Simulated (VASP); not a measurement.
A run of VASP 6.6.1 is set up as follows.

INCAR

```
ALGO = Fast ; EDIFF = 1E-6
ENCUT = 520 ; GGA = PE
ISIF = 2 ; ISMEAR = 0
IVDW = 12 ; LASPH = T
LCHARG = F ; LREAL = F
LWAVE = F ; NBANDS = 49
NELM = 100 ; PREC = Accurate
SIGMA = 0.1
```

The input KPOINTS:

```
k-points
0
Gamma
  6 6 10
```

The input POSCAR:

```
Hf3Si2
1.0
    6.9762151982      0.0000000000      0.0000000000
    0.0000000000      6.9762151982      0.0000000000
    0.0000000000      0.0000000000      3.6113887580
Hf Si
6 4
Direct
    0.6740018743      0.8259981257      0.5000000000
    0.8259981257      0.3259981257      0.5000000000
    0.3259981257      0.1740018743      0.5000000000
    0.1740018743      0.6740018743      0.5000000000
    0.5000000000      0.5000000000      0.0000000000
    0.0000000000      0.0000000000      0.0000000000
    0.6236059177      0.1236059177      0.0000000000
    0.8763940823      0.6236059177      0.0000000000
    0.1236059177      0.3763940823      0.0000000000
    0.3763940823      0.8763940823      0.0000000000
```

Potentials or basis: VASP PAW PBE potentials, release 64 (Hf_pv, Si).

Launch:

```console
$ cat potpaw_PBE.64/Hf_pv/POTCAR potpaw_PBE.64/Si/POTCAR > POTCAR
$ mpirun -np 1 vasp_std > vasp.out
```

Q: Estimate the dispersion energy per atom.

A: -0.484 eV.

Q: Predict the largest force.

A: 0.005 eV/Å.

Forces on the atoms (eV/Å):
```
Hf   0.002 -0.002  0.000
Hf  -0.002 -0.002  0.000
Hf  -0.002  0.002  0.000
Hf   0.002  0.002  0.000
Hf   0.000  0.000  0.000
Hf   0.000  0.000  0.000
Si  -0.004 -0.004  0.000
Si   0.004 -0.004  0.000
Si  -0.004  0.004  0.000
Si   0.004  0.004  0.000
```

 The run has no spin-orbit coupling, so splittings on Hf are missing.

The PBE+D3(BJ) single point behind this (10 atoms in its input) took 6.5 min on one MPI rank of Intel Xeon 6975P-C (Granite Rapids). The host was shared with other jobs, which can slow a run.
